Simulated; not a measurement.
# LiIn: computed DOS

```
Li In
1.0
     0.00000    3.39300    3.39300
     3.39300    0.00000    3.39300
     3.39300    3.39300    0.00000
Li In
2 2
Direct
  0.00000 0.00000 0.00000
  0.25000 0.25000 0.25000
  0.50000 0.50000 0.50000
  0.75000 0.75000 0.75000
```

The cell is COD entry 1539527, as deposited and not checked against the literature; nothing was relaxed. It is an old determination, and later ones may differ.

No spin–orbit coupling, which matters for the heavy atoms here.

Method: DFT, PBE, all-electron LAPW, scalar-relativistic.

Numerical set-up: a Γ-centred 9×9×9 k mesh, Fermi–Dirac smearing of 0.03 eV, basis error target 1 meV/atom, no spin polarisation.

States per eV and cell, averaged over 0.6 eV, from -9.4 to 0.6 eV, with energies (bin centres) from the Fermi level; empty bins are left out. 

```
E (eV)  total
  -9.2   0.17
  -8.6   0.54
  -8.0   0.92
  -7.4   1.08
  -6.8   0.62
  -6.2   0.16
  -5.6   1.24
  -5.0   0.77
  -4.4   0.44
  -3.8   0.64
  -3.2   1.50
  -2.6   1.76
  -2.0   1.43
  -1.4   1.13
  -0.8   0.64
  -0.2   0.35
   0.4   2.04
```

Cost: the run behind this (4 atoms in its input) took 37 s of wall time on one thread (processor not recorded). Launch command: `dft run input.yaml --threads 1 --pin off --max-ram 3072MiB --backend cpu --events-out ev --progress --plain --runs-dir out`. The program was a development build.
